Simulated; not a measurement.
Runs of the program on MgAl2C2. The structure is trigonal, space group P-3m1 (No. 164). The conventional cell has a = 3.377 Å, b = 3.377 Å, c = 5.817 Å, α = 90.00°, β = 90.00°, γ = 120.00°. Al (site symmetry 3m) is surrounded by 4 C at 2.06 to 2.08 Å. Mg (site symmetry -3m) is surrounded by 6 C at 2.49 Å. C (site symmetry 3m) is surrounded by 4 Al at 2.06 to 2.08 Å.

```tsv
level	cutoff (eV)	gap on the mesh (eV)	pressure (GPa)	relaxed volume (Å³/atom)
r2SCAN+D3(BJ)-ATM	500	2.23	0.0	11.28
PBEsol	420	(a)	0.0	(b)
LDA	420	1.85	0.0	11.07
r2SCAN+D3(BJ)	500	2.23	0.0	11.23
r2SCAN+D4	500	2.23	0.0	11.30
PBE	420	1.82	0.0	11.60
BLYP	420	2.10	0.0	11.81
revPBE	420	1.81	0.0	11.81
```

Alike in all rows: task relaxation of cell and atoms; potentials or basis built-in PAW; no spin polarisation; cell relaxed; k mesh 9 × 9 × 5; smearing fermi-dirac 0.05 eV.

Q: Estimate the missing entries.

A: (a) 1.76; (b) 11.40.

Caveats: odd divisions of the mesh miss points on the zone boundary, where band edges often lie, so the gap on the mesh can be too wide; the plane-wave basis is chosen anew once the cell has moved, so the energies of steps on either side of that aren't comparable; the PAW data sets come from PBE, with cores solved anew for the run's functional, which leaves a small shift of forces and pressure (some runs); the dispersion damping was fitted for another functional or another form of the correction (some runs).

A k mesh can miss the band edges.

Timing: 8 timed runs behind this (inputs of 5 atoms) needed 13 to 45 s of wall time each (median 17 s), on 2 threads of Intel Xeon Platinum 8259CL (Skylake/Cascade Lake). Of these: PBE cell relaxation, 13 s; BLYP cell relaxation, 15 s; LDA cell relaxation, 19 s; r2SCAN+D3(BJ) cell relaxation, 45 s. The times give a sense of scale, and aren't a controlled comparison. The hosts were shared with other jobs. The program was a development build.
